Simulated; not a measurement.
Crystal: BiClO.

```
Bi Cl O
1.0
     3.88551    0.00000    0.00000
     0.00000    3.88551    0.00000
     0.00000    0.00000    7.34890
Bi Cl O
2 2 2
Direct
  0.00000 0.50000 0.67096
  0.50000 0.00000 0.32904
  0.50000 0.00000 0.85280
  0.00000 0.50000 0.14720
  0.50000 0.50000 0.50000
  0.00000 0.00000 0.50000
```

- Program: an electronic-structure code
- Task: relaxation of cell and atoms
- Functional: LDA
- Potentials or basis: built-in PAW
- Cutoff: 420 eV (not typed: the program's choice for these potentials)
- k mesh: 7 × 7 × 4
- Occupations: fermi-dirac, width 0.05 eV
- Spin: no spin polarisation

At the start: volume 18.49 Å³/atom.

Problem. Where does the relaxation end?

Solution. It ends after 8 steps and the volume is 17.72 Å³/atom (-4.2 %); space group P4/nmm (No. 129, to 0.05 Å).

The path:
| step | energy change (eV) | largest force (eV/Å) | volume (Å³) |
| --- | --- | --- | --- |
| 1 | 0.0000 | 0.1200 | 110.95 |
| 2 | -0.0302 | 0.1898 | 104.81 |
| 3 | -0.0458 | 0.0548 | 107.07 |
| 4 | -0.0470 | 0.0126 | 106.85 |
| 5 | -0.0481 | 0.0061 | 106.51 |
| 6 | -0.0405 | 0.0061 | 106.51 |
| 7 | -0.0410 | 0.0033 | 106.30 |
| 8 | -0.0406 | 0.0033 | 106.30 |

Final structure:
```
Bi Cl O
1.0
     3.85138    0.00000    0.00000
     0.00000    3.85138    0.00000
     0.00000    0.00000    7.16616
Bi Cl O
2 2 2
Direct
  0.00000 0.50000 0.67472
  0.50000 0.00000 0.32528
  0.50000 0.00000 0.85508
  0.00000 0.50000 0.14492
  0.50000 0.50000 0.50000
  0.00000 0.00000 0.50000
```

The cell as given is a measured one (18.49 Å³/atom); LDA puts the equilibrium volume -4.2 % from it, thermal expansion not counted.

Caveat: the plane-wave basis is chosen anew once the cell has moved, so the energies of steps on either side of that aren't comparable; the pressure holds a Pulay correction of +0.3 GPa for the finite cutoff; the PAW data sets come from PBE, with cores solved anew for the run's functional, which leaves a small shift of forces and pressure.

Time and hardware: the LDA cell relaxation behind this (6 atoms in its input) took 56 s of wall time on 2 threads of Intel Xeon at 2.5 GHz (Skylake/Cascade Lake), with a peak memory of 0.46 GiB. Command: `dft run input.yaml --threads 2 --pin off --max-ram 5632MiB --backend cpu --events-out ev --progress --plain --runs-dir out`. The host was shared, and the program was a development build.
